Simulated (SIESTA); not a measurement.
The system is ZnF2.

```
Zn F
1.0
     4.70480    0.00000    0.00000
     0.00000    4.70480    0.00000
     0.00000    0.00000    3.13380
Zn F
2 4
Direct
  0.50000 0.50000 0.50000
  0.00000 0.00000 0.00000
  0.80240 0.19760 0.50000
  0.69760 0.69760 0.00000
  0.19760 0.80240 0.50000
  0.30240 0.30240 0.00000
```

| Item | Value |
| --- | --- |
| Program | SIESTA 5.4.2 |
| Task | single point |
| Functional | PBE |
| Potentials or basis | PseudoDojo 0.4 standard (PBE files) |
| Basis | DZP (energy shift 0.003 Ry; two zetas on semicore shells) |
| Grid cutoff | 800 Ry |
| Energy shift | 0.003 Ry |
| k mesh | 6 × 6 × 9 |
| Occupations | fermi-dirac, width 0.05 eV |
| Spin | no spin polarisation |

On this cell: pressure 6.1 GPa; largest force 0.034 eV/Å; band gap on the k mesh 4.01 eV, direct.

The same run follows on a disturbed copy (atoms moved at random, drawn with an rms of 0.05 Å):

```
Zn F
1.0
     4.70480    0.00000    0.00000
     0.00000    4.70480    0.00000
     0.00000    0.00000    3.13380
Zn F
2 4
Direct
  0.50345 0.50940 0.51549
  0.99657 0.00611 0.99459
  0.81194 0.20049 0.51529
  0.70656 0.69951 0.98923
  0.19875 0.79981 0.49218
  0.29703 0.30581 0.00567
```

**Question.** What changes?

**Answer.** The energy moves by +11.0 meV/atom; pressure 6.5 GPa; largest force 0.759 eV/Å; band gap on the k mesh 3.92 eV, indirect (least direct gap 3.95 eV).

Forces in eV/Å, atoms in the order of the input:
```
Zn  -0.121 -0.419 -0.484
Zn   0.466 -0.181  0.405
F   -0.489  0.326 -0.480
F   -0.163 -0.135  0.456
F   -0.116  0.218 -0.023
F    0.424  0.192  0.129
```

Stress tensor (GPa, compression positive):
```
 5.90  0.35  1.08
 0.35  6.02 -0.23
 1.08 -0.23  7.60
```

Caveats: short orbitals over semicore shells can move pressures by several GPa; the valence orbitals were made in a potential fitted to the semicore shell under them, which widens gaps by tenths of an eV or more; an odd mesh through Γ misses points on the zone boundary, where band edges often lie; the basis of atomic orbitals isn't converged, which shifts pressures, moduli and gaps.

Of two timed runs behind this (PBE single point; inputs of 6 atoms), the shorter took 56 s of wall time and the longer 60 s, on one thread of Arm Neoverse V1. Launch command of the longer: `siesta < ZnF2.fdf > ZnF2.out 2>&1`. The hosts were shared with other jobs.
